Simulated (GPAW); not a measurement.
Set up this calculation in GPAW 26.7.0, as an ASE script.

```
Task                : relaxation of cell and atoms
Functional          : revPBE
Dispersion          : D4
Potentials or basis : the program's PAW data sets (release 1.2.1) made for this functional
Cutoff              : 800 eV
Basis               : pw
k mesh              : 9 × 9 × 9
Occupations         : fermi-dirac, width 0.05 eV
Spin                : no spin polarisation
Maxiter             : 150
Optimizer           : BFGS
Fmax                : 0.02 eV/Å
Max steps           : 40
Convergence         : density=1e-05 forces=0.0001
```

The system is SrO.

```
Sr O
1.0
     0.00000    2.56630    2.56630
     2.56630    0.00000    2.56630
     2.56630    2.56630    0.00000
Sr O
1 1
Direct
  0.50000 0.50000 0.50000
  0.00000 0.00000 0.00000
```

One way to write it, as run:

run.py

```python
from ase import Atoms
from ase.calculators.mixing import SumCalculator
from ase.filters import FrechetCellFilter
from ase.io import write
from ase.optimize import BFGS
from dftd4.ase import DFTD4
from gpaw import GPAW, PW

atoms = Atoms(['Sr', 'O'],
              cell=[[0.0, 2.5663, 2.5663],
                    [2.5663, 0.0, 2.5663],
                    [2.5663, 2.5663, 0.0]],
              scaled_positions=[[0.5, 0.5, 0.5],
                                [0.0, 0.0, 0.0]],
              pbc=True)

calc = GPAW(mode=PW(800),
            xc='revPBE',
            kpts={'size': (9, 9, 9), 'gamma': True},
            occupations={'name': 'fermi-dirac', 'width': 0.05},
            nbands=16,
            convergence={'density': 1e-05, 'forces': 0.0001},
            maxiter=150,
            txt='gpaw.txt')
atoms.calc = SumCalculator([calc, DFTD4(method='revpbe')])
opt = BFGS(FrechetCellFilter(atoms), trajectory='relax.traj', logfile='-')
done = opt.run(fmax=0.02, steps=40)
calc.write('gs.gpw')
write('result.traj', atoms)
print('Converged:', done)
print('Cell:', atoms.cell.cellpar().round(4))
print('Volume:', round(atoms.get_volume(), 4))
print(atoms.get_scaled_positions().round(5))
```

Potentials or basis: the program's PAW data sets (release 1.2.1) made for this functional, pw.

Run with:

```bash
$ OMP_NUM_THREADS=1 python run.py
```

It gave:

| Item | Value |
| --- | --- |
| Relaxed volume | 17.48 Å³/atom |
| Relaxed cell | a = 3.670 Å, b = 3.670 Å, c = 3.670 Å, α = 60.00°, β = 60.00°, γ = 60.00° |
| Space group after relaxing (to 0.05 Å) | Fm-3m (No. 225) |
| Energy gained by relaxing | 5.8 meV/atom |
| Ionic steps | 3 |
| Pressure after relaxing | 0.1 GPa |
| Band gap on the k mesh | 3.52 eV, indirect (least direct gap 3.62 eV) |
| Dispersion energy per atom | -0.265 eV |

Caveat: the real-space grid changes only in steps as the cell moves; an odd mesh through Γ misses points on the zone boundary, where band edges often lie.

It took 120 s on 1 thread of Arm Neoverse V1, with other jobs on the host, peak memory 0.25 GiB.
